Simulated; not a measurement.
**SnI4: a ladder of calculations**

Cell of run 1: a computed structure from the Materials Project (it need not be an observed phase), ions relaxed with PBE at fixed cell.

Space group Pa-3 (No. 205); a = 12.6159 Å.

```csv
site,Wyckoff,site symmetry,x,y,z
Sn,8c,.3.,0.1317,0.1317,0.1317
I9,8c,.3.,0.2553,0.2553,0.2553
I17,24d,1,0.0145,0.0020,0.2566
```

One atom of each set is listed.

All runs are DFT with the program (plane waves and PAW, scalar-relativistic unless spin–orbit coupling is named, Γ-centred meshes, Fermi–Dirac smearing where given) in this cell.

Run 1: PBE, atoms relaxed; 420 eV, 3×3×3 k-points, smearing 0.02 eV.
Run 2: r2SCAN, at the relaxed atoms; 500 eV, 3×3×3 k-points, smearing 0.02 eV.
Run 3: LDA, at the relaxed atoms; 420 eV, 3×3×3 k-points, smearing 0.02 eV.

```json
{"run": "1", "Sn V_zz (η)": "-0.61 (0.00)", "I9 V_zz (η)": "87.5 (0.00)", "I17 V_zz (η)": "85.4 (0.02)"}
{"run": "2", "Sn V_zz (η)": "-0.60 (0.00)", "I9 V_zz (η)": "85.6 (0.00)", "I17 V_zz (η)": "84.0 (0.01)"}
{"run": "3", "Sn V_zz (η)": "?", "I9 V_zz (η)": "?", "I17 V_zz (η)": "?"}
```

V_zz in 10²¹ V/m².

Problem. Estimate the row of run 3.

Solution. Sn: -0.60 (0.00); I9: 88.2 (0.00); I17: 85.8 (0.02). It lies nearest to run 1, from whose tensors on these sites it differs by 0.67 at most (largest principal value of the difference, on I9).

Without spin–orbit coupling the gradients at and beside I can be off by some per cent, at some sites by more. With these PAW files V_zz is typically within 2 to 3 % of all-electron values, but misses above 10 % occur on I, Sn. In run 3 the atoms aren't at the calculated equilibrium (largest force 0.26 eV/Å).

Timing: 3 timed runs behind this (inputs of 40 atoms) took 67 s to 2.4 min of wall time each, on 4 threads of Intel Xeon 6975P-C (Granite Rapids). Launch command: `dft run input.yaml --threads 4 --pin off --max-ram 10240MiB --backend cpu --events-out ev --progress --plain --runs-dir out`. The hosts were shared, and the program was a development build.
